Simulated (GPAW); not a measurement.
The system is Ti.

```
Ti
1.0
     2.95000    0.00000    0.00000
    -1.47500    2.55477    0.00000
     0.00000    0.00000    4.68000
Ti
2
Direct
  0.66667 0.33333 0.75000
  0.33333 0.66667 0.25000
```

- Program: GPAW 26.7.0
- Task: relaxation of cell and atoms
- Functional: PBEsol
- Dispersion: D3(BJ)+ATM
- Potentials or basis: PAW data sets generated in the run's folder for this functional
- Cutoff: 600 eV
- Basis: pw
- k mesh: 9 × 9 × 5
- Occupations: fermi-dirac, width 0.05 eV
- Spin: no spin polarisation

At the start: pressure -10.8 GPa; volume 17.64 Å³/atom.

**Question.** Where does the relaxation end?

**Answer.** Over 4 steps the energy falls by 50.9 meV/atom and the volume is 16.00 Å³/atom (-9.3 %); space group P6_3/mmc (No. 194, to 0.05 Å).

Step by step:
```csv
step,energy change (eV),largest force (eV/Å),pressure (GPa),volume (Å³)
1,0.0000,0.0000,-10.80,35.27
2,-0.0487,0.0001,-8.37,34.38
3,-0.0997,0.0000,0.84,31.78
4,-0.1017,0.0000,-0.05,32.00
```

Final structure:
```
Ti
1.0
     2.85778    0.00000    0.00000
    -1.42889    2.47491    0.00000
     0.00000    0.00000    4.52373
Ti
2
Direct
  0.66667 0.33333 0.75000
  0.33333 0.66667 0.25000
```

Caveat: the real-space grid changes only in steps as the cell moves; pairwise dispersion overbinds metals, which lowers pressure and volume.

Run time: the GPAW run behind this (2 atoms in its input) needed 1.8 min of wall time on one thread of Arm Neoverse V1. The host was shared, so the time is rough.
